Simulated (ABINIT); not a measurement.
# Cu3Pt (Pm-3m) in ABINIT: phonons with PBE

Aim: the phonons of Cu3Pt with PBE.

All numbers are computed with ABINIT 10.8.3 (patched build); they aren't measurements. Logs are shortened: lines on timing, memory, paths and dates and some standing lists are left out, and cuts for length are marked. The log counts tension as positive stress, the text compression.

### 1 The crystal as given

It takes space group Pm-3m (No. 221, cubic). Conventional cell: a = 3.710 Å, b = 3.710 Å, c = 3.710 Å, α = 90.00°, β = 90.00°, γ = 90.00°. Around Pt (site symmetry m-3m) lie 12 Cu at 2.62 Å. Cu (site symmetry 4/mmm) is surrounded by 4 Pt at 2.62 Å and 8 Cu at 2.62 Å.

### 2 Phonons, PBE

File run.abi:

```
ndtset 2

pp_dirpath "./"
pseudos "Pt.GGA_PBE-JTH.xml, Cu.GGA_PBE-JTH.xml"

acell 7.0108839224 7.0108839224 7.0108839224
rprim
     1.0000000000     0.0000000000     0.0000000000
     0.0000000000     1.0000000000     0.0000000000
     0.0000000000     0.0000000000     1.0000000000
ntypat 2
znucl 78 29
natom 4
typat 1 2 2 2
xred
            0.0            0.0            0.0
            1/2            1/2            0.0
            1/2            0.0            1/2
            0.0            1/2            1/2

ecut 22.0
pawecutdg 44.0
pawxcdev 0

ngkpt 8 8 8
nshiftk 1
shiftk 0.0 0.0 0.0

ixc 11

nband 45
occopt 3
tsmear 0.136 eV

nstep 80

prteig 0
prtebands 0
prtwf 0
prtden 0
prtpot 0

kptopt1 1
tolvrs1 1.0e-11
prtwf1 1
tolwfr1 1.0e-14
nbdbuf1 4
nline1 6

rfphon2 1
rfatpol2 1 4
rfdir2 1 1 1
getwfk2 1
kptopt2 2
nqpt2 1
qpt2 0.0 0.0 0.0
tolvrs2 1.0e-9
```

File mrgddb.in:

```
merged_DDB
Cu3Pt
2
runo_DS1_DDB
runo_DS2_DDB
```

File anaddb.abi:

```
ddb_filepath "merged_DDB"
output_file "anaddb.abo"
outdata_prefix "ana"
asr 1
chneut 0
dipdip 0
dieflag 0
enunit 0
eivec 0
nph1l 1
qph1l 0.0 0.0 0.0 1.0
```

Potentials or basis: JTH PAW PBE v2.0.

Run with:

```sh
> mpirun --bind-to none -np 4 abinit run.abi > log 2>&1
> mrgddb < mrgddb.in > mrgddb.log 2>&1
> anaddb anaddb.abi > anaddb.log 2>&1
```

run.abo:

```text
.Version 10.8.3 of ABINIT
 DATASET    1 : space group Pm -3 m (#221); Bravais cP (primitive cubic)
================================================================================
 Values of the parameters that define the memory need for DATASET  1.
     intxc =       0    ionmov =       0      iscf =      17    lmnmax =      18
     lnmax =       6     mgfft =      30  mpssoang =       3    mqgrid =    3001
     natom =       4  nloc_mem =       2    nspden =       1   nspinor =       1
    nsppol =       1      nsym =      48    n1xccc =       1    ntypat =       2
    occopt =       3   xclevel =       2
       mpw =        1731          nfft =       27000          nkpt =          35
Pmy_natom=         1
 PAW method is used; the additional fine FFT grid is defined by:
   mgfftf=        45    nfftf =     91125
================================================================================
================================================================================

 DATASET    2 : space group Pm -3 m (#221); Bravais cP (primitive cubic)
================================================================================
 Values of the parameters that define the memory need for DATASET  2 (RF).
     intxc =       0      iscf =       7    lmnmax =      18     lnmax =       6
     mgfft =      30  mpssoang =       3    mqgrid =    3001     natom =       4
  nloc_mem =       2    nspden =       1   nspinor =       1    nsppol =       1
      nsym =      48    n1xccc =       1    ntypat =       2    occopt =       3
   xclevel =       2
      nfft =       27000          nkpt =         260
Pmy_natom=         1
================================================================================
================================================================================

--------------------------------------------------------------------------------
------------- Echo of variables that govern the present computation ------------
--------------------------------------------------------------------------------
 -outvars: echo values of preprocessed input variables --------
            acell      7.0108839224E+00  7.0108839224E+00  7.0108839224E+00 Bohr
              amu      1.95080000E+02  6.35460000E+01
             ecut      2.20000000E+01 Hartree
           getwfk1          0
           getwfk2          1
             iscf1         17
             iscf2          7
                       outvar_i_n : Printing only first  50 k-points.
              ixc          11
           jdtset        1    2
                       outvar_i_n : Printing only first  50 k-points.
           kptopt1          1
           kptopt2          2
         kptrlatt        8    0    0      0    8    0      0    0    8
          kptrlen      5.60870714E+01
            natom           4
            nband1         45
            nband2         45
           nbdbuf1          4
           nbdbuf2          2
           ndtset           2
[... 314 lines left out ...]

 Coarse grid specifications (used for wave-functions):

 getcut: wavevector=  0.0000  0.0000  0.0000  ngfft=  30  30  30
         ecut(hartree)=     22.000   => boxcut(ratio)=   2.02662

 Fine grid specifications (used for densities):

 getcut: wavevector=  0.0000  0.0000  0.0000  ngfft=  45  45  45
         ecut(hartree)=     44.000   => boxcut(ratio)=   2.10179
--------------------------------------------------------------------------------

 ==>  initialize data related to q vector <==

 The list of irreducible perturbations for this q vector is:
    1)    idir= 1    ipert=   1
    2)    idir= 1    ipert=   2
    3)    idir= 3    ipert=   2

================================================================================
[... 196 lines left out ...]
 2DEtotal=    0.2509346380E+01 Ha. Also 2DEtotal=    0.682827935818E+02 eV
    (2DErelax=    4.4317456479E+03 Ha. 2DEnonrelax=   -4.4292363015E+03 Ha)
    (  non-var. 2DEtotal :    2.5091935242E+00 Ha)

================================================================================

 ---- first-order wavefunction calculations are completed ----

 ==> Compute Derivative Database <==

  Dynamical matrix, in cartesian coordinates,
   if specified in the inputs, asr has been imposed
     j1       j2             matrix element
  dir pert dir pert     real part    imaginary part

   1    1   1    1         0.1163381104         0.0000000000
   1    1   1    2        -0.0589875304         0.0000000000
   1    1   1    3        -0.0589875304         0.0000000000
   1    1   1    4         0.0016369503         0.0000000000
[... 51 lines left out ...]
   3    4   3    1        -0.0589875860         0.0000000000
   3    4   3    2        -0.0266019733         0.0000000000
   3    4   3    3         0.0039888174         0.0000000000
   3    4   3    4         0.0816007419         0.0000000000

  Phonon wavevector (reduced coordinates) :  0.00000  0.00000  0.00000
 Phonon energies in Hartree :
   0.000000E+00  0.000000E+00  0.000000E+00  6.294919E-04  6.294919E-04
   6.294919E-04  8.185403E-04  8.185403E-04  8.185403E-04  1.055906E-03
   1.055906E-03  1.055906E-03
 Phonon frequencies in cm-1    :
   0.000000E+00  0.000000E+00  0.000000E+00  1.381575E+02  1.381575E+02
   1.381575E+02  1.796488E+02  1.796488E+02  1.796488E+02  2.317445E+02
   2.317445E+02  2.317445E+02

== END DATASET(S) ==============================================================
================================================================================

 -outvars: echo values of variables after computation  --------
            acell      7.0108839224E+00  7.0108839224E+00  7.0108839224E+00 Bohr
           etotal1    -6.2093390736E+02
           etotal2     2.5093463804E+00
            fcart1    -0.0000000000E+00 -0.0000000000E+00 -0.0000000000E+00
                      -0.0000000000E+00 -0.0000000000E+00 -0.0000000000E+00
                      -0.0000000000E+00 -0.0000000000E+00 -0.0000000000E+00
                      -0.0000000000E+00 -0.0000000000E+00 -0.0000000000E+00
            fcart2     0.0000000000E+00  0.0000000000E+00  0.0000000000E+00
                       0.0000000000E+00  0.0000000000E+00  0.0000000000E+00
                       0.0000000000E+00  0.0000000000E+00  0.0000000000E+00
                       0.0000000000E+00  0.0000000000E+00  0.0000000000E+00
           strten1    -4.0362636166E-05 -4.0362636166E-05 -4.0362636166E-05
                       0.0000000000E+00  0.0000000000E+00  0.0000000000E+00
           strten2     0.0000000000E+00  0.0000000000E+00  0.0000000000E+00
                       0.0000000000E+00  0.0000000000E+00  0.0000000000E+00
           xangst      0.0000000000E+00  0.0000000000E+00  0.0000000000E+00
                       1.8549999988E+00  1.8549999988E+00  0.0000000000E+00
                       1.8549999988E+00  0.0000000000E+00  1.8549999988E+00
                       0.0000000000E+00  1.8549999988E+00  1.8549999988E+00
             xred      0.0000000000E+00  0.0000000000E+00  0.0000000000E+00
                       5.0000000000E-01  5.0000000000E-01  0.0000000000E+00
                       5.0000000000E-01  0.0000000000E+00  5.0000000000E-01
                       0.0000000000E+00  5.0000000000E-01  5.0000000000E-01
 Calculation completed.
```

Run time: 28 min. Hardware: 4 MPI ranks of Intel Xeon at 2.50GHz (Skylake/Cascade Lake), shared host; peak memory 1.4 GiB.

What came out:

- Free energy: -16896.4724 eV
- Band gap on the k mesh: none (metal or under the smearing width)
- Highest phonon frequency at Γ: 232 cm⁻¹

Phonon frequencies in cm⁻¹ (negative: imaginary):
```
              q point                                frequencies
(0.000, 0.000, 0.000)  0 0 0 138 138 138 180 180 180 232 232 232
```

 Spin-orbit coupling is left out, which matters for the levels of Pt.
